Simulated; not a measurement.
Two states of CrHgF₆

```xyz
8
Lattice="2.5405 1.4668 4.7115 -2.5405 1.4668 4.7115 0.0000 -2.9335 4.7115" Properties=species:S:1:pos:R:3 pbc="T T T"
F    -0.9654   -1.4668    8.4123
F     1.7530   -0.1027    8.4123
F    -0.7876    1.5695    8.4123
F     0.9654    1.4668    5.7221
F    -1.7530    0.1027    5.7221
F     0.7876   -1.5694    5.7221
Cr    0.0000    0.0000    0.0000
Hg    0.0000    0.0000    7.0672
```

Level: r2SCAN; 500 eV; 4×4×4 Γ-centred mesh; fermi-dirac occupations (width 0.1 eV); the program, fixed geometry.

State A: no moments (no spin polarisation). State B: Cr7 up (collinear spin).

**Question.** Compare the two self-consistent states.

**Answer.** State B is lower by 197.2 meV an atom at zero smearing; in free energy at this smearing B lies -179.3 meV an atom from A.

| state | free energy (meV/atom) | largest moment in a small sphere (μB) | net moment (μB/cell) | gap on mesh (eV) | pressure (GPa) | largest force (eV/Å) |
| --- | --- | --- | --- | --- | --- | --- |
| A | 179.3 | 0.00 | 0.00 | metal | -0.6 | 1.51 |
| B | 0.0 | 1.75 | 2.00 | 0.05 (under the smearing) | 0.1 | 1.37 |

Origin: a database entry at a rescaled volume. Caveats: the state breaks the symmetry of the cell; semilocal functionals often miss the gap of such magnets; the k mesh is coarse if the cell is a metal; the Fermi level lies in a narrow band between gaps, which spin or distortion may split; atoms or cell far from equilibrium.

Of two timed runs behind this (inputs of 8 atoms), the shorter took 63 s of wall time and the longer 2.7 min, on one thread (processor not recorded). The program was a development build.
